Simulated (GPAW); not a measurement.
Runs of GPAW 26.7.0 on SnS. The structure is cubic, space group F-43m (No. 216). The conventional cell has a = 6.530 Å, b = 6.530 Å, c = 6.530 Å, α = 90.00°, β = 90.00°, γ = 90.00°. Sn (site symmetry -43m) is surrounded by 4 S at 2.83 Å. Around S (site symmetry -43m) lie 4 Sn at 2.83 Å. Measurements of this composition are mostly on another form, of space group No. 62.

| task | level | potentials or basis | smearing | response ecut | maxiter | response k mesh | response bands | kernels | gap on the mesh (eV) |
| --- | --- | --- | --- | --- | --- | --- | --- | --- | --- |
| dielectric tensor | PBE | GPAW PAW data sets (gpaw-data 1.2.1), pw | fermi-dirac 0.001 eV | 80 eV | 150 | 18 × 18 × 18 | 30 | ["RPA"] | 0.31 |
| dielectric tensor | LDA | the program's PAW data sets (release 1.2.1) made for this functional, pw | fermi-dirac 0.001 eV | 80 eV | 150 | 18 × 18 × 18 | 30 | ["RPA"] | 0.19 |
| dielectric tensor | AM05 | PAW data sets generated in the run's folder for this functional, pw | fermi-dirac 0.001 eV | 80 eV | 150 | 18 × 18 × 18 | 30 | ["RPA"] | 0.33 |
| dielectric tensor | PBEsol | PAW data sets generated in the run's folder for this functional, pw | fermi-dirac 0.001 eV | 80 eV | 150 | 18 × 18 × 18 | 30 | ["RPA"] | (a) |
| single point | PBE | GPAW PAW data sets (gpaw-data 1.2.1), pw | fermi-dirac 0.05 eV | - | 120 | - | - | - | 0.31 |
| dielectric tensor | RPBE | the program's PAW data sets (release 1.2.1) made for this functional, pw | fermi-dirac 0.001 eV | 80 eV | 150 | 18 × 18 × 18 | 30 | ["RPA"] | 0.43 |

Alike in all rows: no spin polarisation; cell as given; k mesh 6 × 6 × 6; cutoff (eV) 450.

Q: Fill in the values left out.

A: (a) 0.23.

Caveats: spin-orbit coupling is left out, which moves the levels of the heavy elements; the gap is small at this level, which inflates the dielectric constant (some runs); the long-wavelength limit can be off by a per cent or two (some runs).

A k mesh can miss the band edges, and the runs leave out spin-orbit coupling on Sn.

Time and hardware: 6 timed runs behind this (inputs of 2 atoms) took 8.1 s to 8.1 min of wall time each (median 3.3 min), on one thread of Arm Neoverse V2 or Intel Xeon at 2.5 GHz (Skylake/Cascade Lake). Of these: PBE single point, 8.1 s. The hosts were shared with other jobs.
